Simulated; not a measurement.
**Debugging a calculation of TiAl₂**

Someone meant to compute TiAl₂ with r2SCAN, plane waves and PAW and wrote this input.

```yaml
crystal:
  lattice:
    - [1.0475323304, -3.2000391544, 0.0]
    - [1.0475323304, 3.2000391544, 0.0]
    - [0.0, 0.0, 2.1333770755]
  atoms:
    - { symbol: Ti, position: [0.649, 0.351, 0.0] }
    - { symbol: Ti, position: [0.351, 0.649, 0.0] }
    - { symbol: Al, position: [0.0, 0.0, 0.0] }
    - { symbol: Al, position: [0.824, 0.176, 0.5] }
    - { symbol: Al, position: [0.176, 0.824, 0.5] }
    - { symbol: Al, position: [0.5, 0.5, 0.5] }
basis:
  ecutwfc: 500
kpoints:
  mp_grid: { grid: [10, 10, 10] }
hamiltonian:
  xc: r2scan
scf:
  occupations: { method: gaussian, width: 0.1 }
  max_iter: 77
output:
  forces: true
  stress: true
  eigenvalues: true
```

Command:

```bash
dft run input.yaml --threads 1 --pin off --max-ram 2560MiB --backend cpu --events-out ev --progress --plain --runs-dir out
```

From the log (HF is the Harris–Foulkes energy, dr2 the density residual in eV):

```text
Pseudopotential: Ti, paw, valence charge 12, recommended cutoff 500 eV (meta_gga)
Pseudopotential: Al, paw, valence charge 3, recommended cutoff 500 eV (meta_gga)
Crystal: 6 atoms, lattice volume = 14.303 Å³
Basis set: ecut = 500 eV, 355 PW (Γ), exchange–correlation on 100×100×64 points (64 copies of the dense FFT grid, shifted against one another)
Bands: 24, of which v1, the nominal top of the filled ones, is band 18 counted from 1 (17 counted from 0)
Symmetry: 8 space group operations
Space group: Cmmm (ITA 65), of the structure as read, at distance tolerance 2.4e-5 Å
k-points: 186 of 1000
PAW frozen core: Ti, regenerated for the run's functional (the file was generated under x = pbe(κ = 0.804, μ = 0.2195), c = pbe(β = 0.0667))
PAW frozen core: Al, regenerated for the run's functional (the file was generated under x = pbe(κ = 0.804, μ = 0.2195), c = pbe(β = 0.0667))
Initial density: superposition of atomic densities, corrected by the library's trained network
SCF iter   1: HF=-6873.521097 eV  Δρ=1.16e0  dr2=1.13e2  dr2_τ=2.35e1
SCF iter   2: HF=-6854.129867 eV  Δρ=3.10e-1  dr2=1.28e1  dr2_τ=5.58e0
SCF iter   3: HF=-6850.500431 eV  Δρ=1.31e-1  dr2=2.06e0  dr2_τ=4.80e-1
SCF iter   4: HF=-6849.748175 eV  Δρ=3.26e-2  dr2=1.10e-1  dr2_τ=1.98e-2
   ...
SCF iter   9: HF=-6849.739823 eV  Δρ=4.96e-5  dr2=5.44e-7  dr2_τ=9.31e-8
SCF iter  10: HF=-6849.739824 eV  Δρ=2.26e-5  dr2=1.13e-7  dr2_τ=4.51e-9
SCF iter  11: F=-6849.739824 eV  HF=-6849.739824 eV  Δρ=1.26e-6  dr2=2.74e-10  dr2_τ=1.85e-10
Error: refused after 11 iterations: one_centre_occupation = 2.77e0 (threshold 2.00e0); read on the Al atom at site 5 (counted from 0), in its partial waves of l = 2. The loop had accepted its state. The figure is how many electrons the atom's PAW partial-wave expansion lays in one spin orbital inside its sphere …
```

Task: Which fault does the input hold?
A. Cartesian positions typed as fractional ones
B. Lattice vectors converted from bohr twice
C. An unconverged density accepted at the iteration limit
D. A functional's name that the program doesn't know
E. No spin polarisation on a magnet

Result: B. Every length is 0.529 of its true value, so the cell is crushed to 15 % of its volume. The cure is the vectors in angstrom.

Fix (which also takes the iteration limit of the reference run):

```diff
 crystal:
   lattice:
-    - [1.0475323304, -3.2000391544, 0.0]
-    - [1.0475323304, 3.2000391544, 0.0]
-    - [0.0, 0.0, 2.1333770755]
+    - [1.97955, -6.0472, 0.0]
+    - [1.97955, 6.0472, 0.0]
+    - [0.0, 0.0, 4.0315]
 scf:
-  max_iter: 77
```

The mended run converges, with a pressure of -1.82 GPa, a largest force of 0.968 eV/Å, no gap.

The mended run took 66 s on 1 thread of Arm Neoverse V1, on a shared host, peak memory 0.9 GiB.